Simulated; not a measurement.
Runs of the program on HgS. The structure is cubic, space group F-43m (No. 216). Conventional cell: a = 5.852 Å, b = 5.852 Å, c = 5.852 Å, α = 90.00°, β = 90.00°, γ = 90.00°. Around Hg (site symmetry -43m) lie 4 S at 2.53 Å. S (site symmetry -43m) is surrounded by 4 Hg at 2.53 Å. Measurements of this composition are mostly on another form, of space group No. 152.

```tsv
task	level	cell	k mesh	cutoff (eV)	smearing	basis error allowed	mesh quality	gap on the mesh (eV)	pressure (GPa)	relaxed volume (Å³/atom)
relaxation of cell and atoms	BLYP+D4	relaxed	8 × 8 × 8	-	fermi-dirac 0.05 eV	0.001 eV/atom	not flagged	-	0.0	(a)
single point	PBE	as given	8 × 8 × 8	249	gaussian 0.028 eV	0.001 eV/atom	not flagged	none	4.3	-
single point	PBE	as given	3 × 3 × 3	218	fermi-dirac 0.06 eV	0.003 eV/atom	coarse	none	5.3	-
phonons	PBEsol	as given	6 × 6 × 6	267	fermi-dirac 0.05 eV	0.001 eV/atom	coarse	none	-	-
relaxation of cell and atoms	revPBE	relaxed	8 × 8 × 8	-	fermi-dirac 0.05 eV	0.001 eV/atom	not flagged	-	0.0	27.74
single point	PBE	as given	8 × 8 × 8	249	gaussian 0.011 eV	0.001 eV/atom	not flagged	none	4.3	-
single point	PBE	as given	8 × 8 × 8	249	gaussian 0.03 eV	0.001 eV/atom	not flagged	none	4.3	-
```

Alike in all rows: potentials or basis all-electron LAPW, scalar-relativistic; no spin polarisation.

Q: Estimate the missing entries.

A: (a) 26.69.

Caveats: some runs use coarse meshes; the k mesh is thin for a metal, which can move the energy by tens of meV per atom (some runs); a metal's response needs a denser mesh (some runs); the volume moved by +11 % from the deposited cell, more than functionals usually miss (some runs).

A k mesh can miss the band edges, and the runs leave out spin-orbit coupling on Hg.

A gap of «none» marks a metal or a gap under the smearing width.

The runs don't all hold the same shells in valence.

Wall times: PBE single point (4 runs, 2 atoms), 5.8 to 30 s each; BLYP+D4 cell relaxation (2 atoms), 56 s; revPBE cell relaxation (2 atoms), 87 s; PBEsol phonon run, 96 s. They ran on one thread of Intel Xeon at 2.5 GHz (Skylake/Cascade Lake). Launch command: `dft run input.yaml --threads 1 --pin off --max-ram 3072MiB --backend cpu --events-out ev --progress --plain --runs-dir out`. This isn't a like-for-like benchmark. The hosts were shared, and the program was a development build.
